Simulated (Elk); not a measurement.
**CuAl and the effect of the volume of the cell**

```xyz
2
Lattice="2.9975 0.0000 0.0000 0.0000 2.9975 0.0000 0.0000 0.0000 2.9975" Properties=species:S:1:pos:R:3 pbc="T T T"
Cu    1.4988    1.4988    1.4988
Al    0.0000    0.0000    0.0000
```

The cell comes from a database or a generator and needn't be the stable form of this composition.

Kept alike: task band structure; functional PBEsol; k mesh 9 × 9 × 9; occupations fermi-dirac, width 0.05 eV; no spin polarisation. Program: Elk, all-electron APW+lo. The mesh is that of the run's cell of 2 atoms. No spin-orbit coupling.

| volume of cell, f (times the cell shown) | free energy over the lowest row (meV/atom) |
| --- | --- |
| 0.85 | 84.70 |
| 0.9 | 22.01 |
| 0.95 | 0.00 |
| 1 | 7.67 |
| 1.05 | 37.53 |
| 1.1 | 83.61 |

The cell shown is the unstrained one; x, y and z are its Cartesian axes; atoms keep their fractions. For a metal such a mesh leaves the last digits unconverged.

The free energy is lowest at 0.95, and 84.70 meV an atom higher at 0.85.

Cost: 6 timed runs behind this (PBEsol band structure; inputs of 2 atoms) needed 9.8 to 10 s of wall time each (median 10 s), on 2 threads of Intel Xeon Platinum 8488C (Sapphire Rapids). Launch command: `OMP_NUM_THREADS=2 elk`. The hosts were shared, so the times are rough.
